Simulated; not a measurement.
**AgBr under strains and displacements**

The calculation used an electronic-structure code, DFT PBEsol, scalar-relativistic, plane waves, PAW.

Cutoff 420 eV; k points 10×10×10 on the computed 2-atom cell (Γ-centred); Gaussian smearing, width 0.05 eV; no spin polarisation.

Reference cell:

```xyz
2
Lattice="0.0000 2.8861 2.8861 2.8861 0.0000 2.8861 2.8861 2.8861 0.0000" Properties=species:S:1:pos:R:3 pbc="T T T"
Ag    2.8861    2.8861    2.8861
Br    0.0000    0.0000    0.0000
```

Each variant moves atoms of this cell by the vectors given, if any (Å), and then applies a symmetric strain (tensor components, Cartesian axes). The reference cell isn't relaxed at this level. Energies are per atom at zero smearing, counted from the lowest variant. Pressure is positive in compression.

1. strain (xx yy zz yz xz xy, %) -2.74 -2.74 -2.74 0.00 0.00 0.00
2. strain (xx yy zz yz xz xy, %) -1.64 -1.64 -1.64 0.00 0.00 0.00
3. strain (xx yy zz yz xz xy, %) 4.33 4.33 4.33 0.00 0.00 0.00
4. strain (xx yy zz yz xz xy, %) 2.63 2.63 1.40 -1.50 1.50 4.00; moves: Ag1 (0.021, 0.021, 0.000); Br2 (-0.021, -0.021, 0.000)
5. strain (xx yy zz yz xz xy, %) -2.02 -2.02 -2.02 0.00 0.00 0.00
6. strain (xx yy zz yz xz xy, %) 2.09 2.09 2.09 0.00 0.00 0.00
7. strain (xx yy zz yz xz xy, %) -4.24 -1.40 -1.86 0.60 0.21 2.00; moves: Ag1 (-0.006, -0.076, -0.064); Br2 (0.006, 0.076, 0.064)

```tsv
result	ΔE (meV/atom)	P (GPa)	largest force (eV/Å)	gap on mesh (eV)
A	18.0	2.15	0.28	0.47
B	3.9	1.82	0.00	0.50
C	0.3	0.52	0.00	0.50
D	97.3	-5.77	0.00	0.58
E	0.0	-0.09	0.00	0.50
F	42.3	-4.37	0.00	0.53
G	49.2	-4.43	0.02	0.47
```

(1) Which variant gave which result?

Results:

(1) A is 7, B is 1, C is 5, D is 3, E is 2, F is 6, G is 4.

Time and hardware: 7 timed runs behind this (PBEsol single point; inputs of 2 atoms) took 5.1 to 66 s of wall time each (median 6.3 s), on one thread (processor not recorded). Launch command: `dft run input.yaml --threads 1 --pin off --max-ram 1331MiB --backend cpu --events-out ev --progress --plain --runs-dir out`. The program was a development build.
